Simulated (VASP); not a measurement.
BiClO:

```
Bi Cl O
1.0
     3.88551    0.00000    0.00000
     0.00000    3.88551    0.00000
     0.00000    0.00000    7.34890
Bi Cl O
2 2 2
Direct
  0.00000 0.50000 0.67096
  0.50000 0.00000 0.32904
  0.50000 0.00000 0.85280
  0.00000 0.50000 0.14720
  0.50000 0.50000 0.50000
  0.00000 0.00000 0.50000
```

* Program: VASP 6.6.1
* Task: relaxation of cell and atoms
* Functional: RPBE
* Dispersion: D3
* Potentials or basis: VASP PAW PBE potentials, release 64 (Bi_d, Cl, O)
* Cutoff: 600 eV
* k mesh: 7 × 7 × 4
* Occupations: fermi-dirac, width 0.05 eV
* Spin: no spin polarisation

At the start: pressure 5.3 GPa; volume 18.49 Å³/atom.

Task: How do energy, volume and symmetry change on relaxing?

Result: Over 14 steps the energy falls by 17.0 meV/atom and the volume is 19.68 Å³/atom (+6.4 %); space group P4/nmm (No. 129, to 0.05 Å).

The path:
```
step  energy change (eV)  largest force (eV/Å)  pressure (GPa)  volume (Å³)
   1              0.0000                0.5378            5.28       110.95
   2             -0.0383                0.8016           -3.15       121.03
   3             -0.0949                0.2625            0.17       116.45
   4             -0.0996                0.1067            0.06       117.00
   5             -0.1003                0.0375           -0.01       117.33
   6             -0.1006                0.0338            0.05       117.34
   7             -0.1012                0.0306            0.22       117.37
   8             -0.1014                0.0236            0.16       117.48
   9             -0.1017                0.0205           -0.02       117.83
  10             -0.1017                0.0259           -0.05       117.92
  11             -0.1017                0.0312           -0.08       117.97
  12             -0.1018                0.0269           -0.07       118.03
  13             -0.1019                0.0140           -0.06       118.20
  14             -0.1019                0.0051            0.01       118.09
```

Final structure:
```cif
data_structure
_symmetry_space_group_name_H-M 'P 1'
_symmetry_Int_Tables_number 1
_cell_length_a 3.9593
_cell_length_b 3.9593
_cell_length_c 7.5331
_cell_angle_alpha 90.000
_cell_angle_beta 90.000
_cell_angle_gamma 90.000
_cell_volume 118.09
loop_
_atom_site_label
_atom_site_type_symbol
_atom_site_fract_x
_atom_site_fract_y
_atom_site_fract_z
_atom_site_occupancy
Bi1 Bi 0.00000 0.50000 0.66915 1
Bi2 Bi 0.50000 0.00000 0.33085 1
Cl1 Cl 0.50000 0.00000 0.85072 1
Cl2 Cl 0.00000 0.50000 0.14928 1
O1 O 0.50000 0.50000 0.50000 1
O2 O 0.00000 0.00000 0.50000 1
```

The cell as given is a measured one (18.49 Å³/atom); RPBE+D3 puts the equilibrium volume +6.4 % from it, thermal expansion not counted.

Caveat: the PAW data sets were made with another functional, which shifts forces and pressure a little.

Run time: the RPBE+D3 cell relaxation behind this (6 atoms in its input) took 10 min (wall time) on one MPI rank of AMD EPYC 9R14 (Zen 4). The command was `mpirun -np 1 vasp_std > vasp.out`. The host was shared, so the time is rough.
